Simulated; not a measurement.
# LaAl2Ge2 (P-3m1): response to moved atoms and strain, part 2 of 2

How does LaAl2Ge2 (P-3m1) push back when it is distorted? Each run changes the relaxed cell in one way.

DFT r²SCAN, scalar-relativistic, plane waves, PAW. Earlier steps stand in the parts before.

### 4 All atoms moved at random (σ = 0.06 Å), cell strained at random (1 %)

input.yaml reads:

```yaml
crystal:
  lattice:
    - [4.2967877161, -0.0354817888, 0.0488892899]
    - [-2.1791219885, 3.7615176138, 0.0216837547]
    - [0.0809988735, 0.0882476208, 7.1381044893]
  atoms:
    - { symbol: La, position: [0.0003116312, 0.0122545793, -0.0082150735] }
    - { symbol: Al, position: [0.3087614076, 0.6744081714, 0.6359547081] }
    - { symbol: Al, position: [0.6584816479, 0.3207159998, 0.3541815178] }
    - { symbol: Ge, position: [0.3508671907, 0.6512894256, 0.2838044061] }
    - { symbol: Ge, position: [0.6815781226, 0.3413318239, 0.7342744415] }
basis:
  ecutwfc: 500
  ecutrho_ratio: 4
kpoints:
  mp_grid: { grid: [8, 8, 4] }
hamiltonian:
  xc: r2scan
scf:
  occupations: { method: gaussian, width: 0.05 }
output:
  forces: true
  stress: true
  eigenvalues: true
```

The run is started by

```
dft run input.yaml --threads 4 --pin off --max-ram 8192MiB --backend cpu --events-out ev --progress --plain --runs-dir out
```

The program printed:

```text
Warning: RAYON_NUM_THREADS=4 ignored (pool sized by the plan → 4); use --threads N
Engine: dft, aarch64-unknown-linux-gnu
Pseudopotentials: kind: paw
Pseudopotential: La, paw, valence charge 11, recommended cutoff 500 eV (meta_gga), La.paw
Pseudopotential: Al, paw, valence charge 3, recommended cutoff 500 eV (meta_gga), Al.paw
Pseudopotential: Ge, paw, valence charge 14, recommended cutoff 500 eV (meta_gga), Ge.paw
Functional definition: r2SCAN
  parameter k0 = 0.174
  parameter k1 = 0.065
  parameter a1 = 4.9479
  exchange = r2scan_x(k0 = k0, k1 = k1, a1 = a1)
  correlation = r2scan_c
Crystal: 5 atoms, lattice volume = 114.785 Å³
Basis set: ecut = 500 eV, 2907 PW (Γ), exchange–correlation on 128×128×216 points (64 copies of the dense FFT grid, shifted against one another)
Bands: 28, of which v1, the nominal top of the filled ones, is band 23 counted from 1 (22 counted from 0)
Symmetry: 1 space group operations
Space group: P1 (ITA 1), of the structure as read, at distance tolerance 4.9e-5 Å
k-points: 132 of 256 (time reversal used)
Non-local potential: La, projectors of the file, l = 0: 3, l = 1: 2, l = 2: 2, l = 3: 3
Non-local potential: Al, projectors of the file, l = 0: 2, l = 1: 2, l = 2: 1
Non-local potential: Ge, projectors of the file, l = 0: 2, l = 1: 2, l = 2: 3, l = 3: 1
PAW form: soft (Blöchl's): semilocal exchange-correlation on the pseudo side does not see the compensation charge
PAW frozen core: La, regenerated for the run's functional (the file was generated under x = pbe(κ = 0.804, μ = 0.2195149727645171), c = pbe(β = 0.06672455060314922))
PAW frozen core: Al, regenerated for the run's functional (the file was generated under x = pbe(κ = 0.804, μ = 0.2195149727645171), c = pbe(β = 0.06672455060314922))
PAW frozen core: Ge, regenerated for the run's functional (the file was generated under x = pbe(κ = 0.804, μ = 0.2195149727645171), c = pbe(β = 0.06672455060314922))
PAW one-centre angular grid: La, 974 points (default); XC on 160 Gauss nodes
PAW one-centre angular grid: Al, 302 points (default); XC on 160 Gauss nodes
PAW one-centre angular grid: Ge, 590 points (default); XC on 160 Gauss nodes
Initial density: superposition of atomic densities (neutral atoms: chi_scale 0, normalization atom), corrected by the library's trained network
Initial wavefunctions: pseudopotential atomic-orbital guess
Functional: x = r2scan, c = r2scan; τ floored in thin density (d = 2e-4 eV/Å³)
SCF iter   1: F=—  HF=-15953.719733 eV  |F-HF|=—  |Δ(HF+E_count)|=         —  Δρ=6.86e-3  dr2=8.36e-2  dr2_τ=1.69e-2  ethr=1.77e-3  ⟨swp⟩=6.2  Hψ=16673  notcnv=0
preconditioner: auto → Kerker (q_TF=auto, 2.334 Å⁻¹)  [metal: Δε(μ)=0.011 eV  Ē_g=6.536 eV  σ=0.050 eV  W_gap=0.12  n_scr=22 (ndim 8)  ℏωp=14.3 eV  f_vac=0.000  D(μ)=2.42/eV (n_scr^D=22)]
SCF iter   2: F=—  HF=-15953.784432 eV  |F-HF|=—  |Δ(HF+E_count)|=   6.47e-2  Δρ=3.50e-3  dr2=2.60e-2  dr2_τ=3.48e-4  ethr=1.86e-4  ⟨swp⟩=3.3  Hψ=8845  notcnv=0  defer=148
SCF iter   3: F=—  HF=-15953.779001 eV  |F-HF|=—  |Δ(HF+E_count)|=   5.43e-3  Δρ=1.63e-3  dr2=5.07e-3  dr2_τ=9.53e-5  ethr=5.79e-5  ⟨swp⟩=4.0  Hψ=7446  notcnv=0  defer=151
SCF iter   4: F=—  HF=-15953.777999 eV  |F-HF|=—  |Δ(HF+E_count)|=   1.00e-3  Δρ=4.78e-4  dr2=3.47e-4  dr2_τ=8.81e-6  ethr=1.13e-5  ⟨swp⟩=2.4  Hψ=7059  notcnv=0  defer=148
SCF iter   5: F=—  HF=-15953.778030 eV  |F-HF|=—  |Δ(HF+E_count)|=   3.09e-5  Δρ=1.60e-4  dr2=4.49e-5  dr2_τ=6.50e-7  ethr=7.72e-7  ⟨swp⟩=2.2  Hψ=7127  notcnv=0  defer=147
SCF iter   6: F=—  HF=-15953.778034 eV  |F-HF|=—  |Δ(HF+E_count)|=   4.37e-6  Δρ=4.57e-5  dr2=3.52e-6  dr2_τ=4.22e-8  ethr=9.97e-8  ⟨swp⟩=2.0  Hψ=6311  notcnv=0  defer=147
SCF iter   7: F=—  HF=-15953.778035 eV  |F-HF|=—  |Δ(HF+E_count)|=   1.08e-6  Δρ=2.73e-5  dr2=9.81e-7  dr2_τ=9.60e-9  ethr=7.81e-9  ⟨swp⟩=3.0  Hψ=7544  notcnv=0  defer=147
SCF iter   8: F=—  HF=-15953.778035 eV  |F-HF|=—  |Δ(HF+E_count)|=   7.87e-7  Δρ=8.73e-6  dr2=2.09e-7  dr2_τ=9.36e-10  ethr=2.18e-9  ⟨swp⟩=2.4  Hψ=6505  notcnv=0  defer=147
SCF iter   9: F=-15953.778035 eV  HF=-15953.778035 eV  |F-HF|=1.04e-8  |Δ(HF+E_count)|=   2.48e-8  Δρ=2.98e-6  dr2=2.69e-8  dr2_τ=1.12e-10  ethr=2.22e-10  ⟨swp⟩=11.0  Hψ=17132  notcnv=0
SCF 1 converged in 9 iterations: F = -15953.778035 eV  dr2 = 2.69e-8
SCF converged after 9 iterations
Free energy (F): -15953.778035 eV
Harris-Foulkes:  -15953.778035 eV  (|F-HF|=1.04e-8)
Internal energy: -15953.774862 eV  (E = F + TS)
E sigma→0 (E₀):  -15953.776448 eV
Entropy (-TS):   -0.003173 eV (-0.635 meV/atom)
Fermi energy:    9.496125 eV
--- Per-component energies (eV) ---
  E_band       = -330.125497
  E_kinetic    = 460.305179
  E_local      = -5632.027177  (includes V_loc(G=0)·N_el)
  E_nonlocal   = 952.749071
  E_hartree    = 2475.030374
  E_xc         = -344.396468
  E_vxc        = -358.939395  (∫ρ·V_xc dr)
  E_paw        = -10451.596994  (= ΣΔE_a)
  E_vpaw       = -720.429314  (= ΣTr[D̂ρ^β])
  E_aug_tail   = 0.000030  (compensation charges beyond the density's cutoff)
  E_vtau       = 18.158116  (kinetic-family band-sum trace: ∫τ·v_τ [+ j·A + Jᵃ·Aᵃ] dr)
  E_ewald      = -3411.615641
  E_core_change = -2.223235  (= ΣΔE_core)
  E_smearing   = -0.003173  (= −TS)
  E_closure    = -0.000000  (closes the sum)
  Σ components = -15953.778035   (vs F -15953.778035, Δ=0.00e0)
--- Forces (eV/Å), atoms counted from 1 ---
  atom   1  La     0.26763202    -0.23538220     0.48046126
  atom   2  Al     1.08456231     0.33003214    -0.01850572
  atom   3  Al     0.58205756    -0.16386767     0.48098025
  atom   4  Ge    -0.81102397     0.34075524    -0.51436486
  atom   5  Ge    -1.12323701    -0.27154041    -0.42860376
  max |Σ_I F_I| component: 3.28e-5 eV/Å
--- Stress (GPa, compression-positive) ---
        1.036333       1.052843      -1.844312
        1.052843      -1.518126      -1.690231
       -1.844312      -1.690231      -1.338725
  P = ⅓ Tr σ = -0.6068 GPa (-6.068 kbar)
--- Band table (eV; the first three rows and the last of 132) ---
  k-point 0: bands = ["-24.8267", "-15.5175", "-15.5149", "-15.5007", "-15.4941", "-15.4917", "-15.4826", "-15.4772", "-15.4664", "-15.4654", "-15.4557", "-8.3171", "-7.9936", "-7.9703", "-2.2676", "0.0149", "4.0596", "6.9628", "7.0745", "8.4418", "8.6770", "8.7968", "9.1741", "10.0163", "10.3629", "10.5492", "10.8130", "11.0428"]
  k-point 1: bands = ["-24.8267", "-15.5175", "-15.5150", "-15.5006", "-15.4942", "-15.4917", "-15.4826", "-15.4771", "-15.4664", "-15.4654", "-15.4557", "-8.3221", "-7.9936", "-7.9703", "-2.1001", "-0.3381", "4.6315", "7.0975", "7.2116", "7.7940", "8.2754", "8.3775", "8.8607", "10.0967", "10.2186", "10.4354", "11.0891", "11.1723"]
  k-point 2: bands = ["-24.8267", "-15.5176", "-15.5151", "-15.5006", "-15.4942", "-15.4917", "-15.4825", "-15.4770", "-15.4664", "-15.4653", "-15.4557", "-8.3271", "-7.9936", "-7.9703", "-1.8608", "-0.7343", "5.5145", "6.7072", "7.3468", "7.4811", "7.8661", "7.9096", "8.9374", "9.8993", "10.0591", "10.3049", "11.2236", "11.2862"]
  k-point 131: bands = ["-24.7998", "-15.5166", "-15.5116", "-15.4993", "-15.4936", "-15.4902", "-15.4832", "-15.4771", "-15.4662", "-15.4625", "-15.4557", "-8.3996", "-8.1805", "-8.0599", "-0.8056", "0.3492", "3.1168", "3.6041", "5.9709", "6.1704", "7.8450", "8.2589", "8.6500", "9.4580", "10.8925", "11.2947", "11.3599", "11.4585"]
```

Run time: 31 s. Hardware: 4 threads of Arm Neoverse V1, shared host; peak memory 0.86 GiB.

In short: volume 22.957 Å³/atom, pressure -0.61 GPa, metallic.

Forces on the atoms, as numbers:

```csv
atom,x (eV/Å),y (eV/Å),z (eV/Å)
La1,0.268,-0.235,0.480
Al2,1.085,0.330,-0.019
Al3,0.582,-0.164,0.481
Ge4,-0.811,0.341,-0.514
Ge5,-1.123,-0.272,-0.429
```

### 5 The distortions side by side

What follows sums up all 2 parts.

| change | change of free energy (meV/atom) | largest force (eV/Å) | largest change of stress (GPa) |
| --- | --- | --- | --- |
| atom 1 (La) moved 0.05 Å along z | 1.68 | 0.336 | 0.04 |
| strain e4 = +0.02, atoms carried along | 1.64 | 0.059 | 1.17 |
| all atoms moved at random (σ = 0.06 Å), cell strained at random (1 %) | 54.50 | 1.233 | 1.84 |

Moving atom 1 by 0.05 Å meets a restoring force of 0.336 eV/Å along the move, a force constant of about 6.7 eV/Å². The strain e4 = +0.02 changes that stress component by -1.17 GPa (compression positive), a ratio of 58 GPa; that is a secant over a finite strain with the atoms carried along, not the elastic constant. No change lowers the energy by more than 0.5 meV/atom; other distortions weren't tried.
